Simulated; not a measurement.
**BAs: comparing deformations**

Method: DFT r2SCAN, scalar-relativistic, plane waves, PAW. Cutoff 500 eV, Γ-centred 10×10×10 k-points, Gaussian smearing of 0.05 eV. No spin polarisation. Energies are free energies at this smearing, counted from the undisturbed cell; pressure is positive in compression.

Reference structure (as given, not relaxed at this level; it stands at 0.6 GPa):

```
B As
1.0
     0.00000    2.38850    2.38850
     2.38850    0.00000    2.38850
     2.38850    2.38850    0.00000
B As
1 1
Direct
  0.00000 0.00000 0.00000
  0.75000 0.75000 0.75000
```

The cell is strained by ε times a Voigt pattern (xx, yy, zz, yz, xz, xy; engineering shear) with fractional coordinates fixed. τ = (1/V0) dE/dε comes from the stress tensor. Of each scan, only the three points used here are listed.

| pattern | ε | τ (GPa) |
| --- | --- | --- |
| (1, 0, 0, 0, 0, 0) | -0.0100 | -3.57 |
| (1, 0, 0, 0, 0, 0) | 0.0000 | -0.61 |
| (1, 0, 0, 0, 0, 0) | 0.0100 | 2.28 |
| (1, -1, 0, 0, 0, 0) | -0.0025 | -1.12 |
| (1, -1, 0, 0, 0, 0) | 0.0000 | 0.00 |
| (1, -1, 0, 0, 0, 0) | 0.0025 | 1.12 |

Which constants do the scans give, and which deformation costs least for the same size of strain tensor?

The slope dτ/dε at zero (parabola through three points) is pᵀCp: (1, 0, 0, 0, 0, 0) gives C11 = 293 GPa; (1, -1, 0, 0, 0, 0) gives 2(C11 − C12) = 449 GPa. The size of the strain tensor, ε:ε, is ε² times 1.0, 2.0. Per unit of it the stiffnesses are 293, 224 GPa, so (1, -1, 0, 0, 0, 0) is the softest of these: at ε:ε = (1 %)² the quadratic term costs 0.95 meV/atom against 1.24 for the stiffest.

What else follows for this cubic crystal?

From the unrounded slopes C11 = 292.6 and C12 = 68.2 GPa, so B = (C11 + 2 C12)/3 = 143 GPa and the Poisson ratio for a pull along a cube edge is C12/(C11 + C12) = 0.19.

Time and hardware: 18 of the runs behind this (r2SCAN single point; inputs of 2 atoms) took 7.8 to 26 s of wall time each (median 17 s), on one thread of Intel Xeon Platinum 8488C (Sapphire Rapids) or Intel Xeon at 2.5 GHz (Skylake/Cascade Lake). Launch command: `dft run input.yaml --threads 1 --pin off --max-ram 2560MiB --backend cpu --events-out ev --progress --plain --runs-dir out`. The hosts were shared with other jobs. The program was a development build.
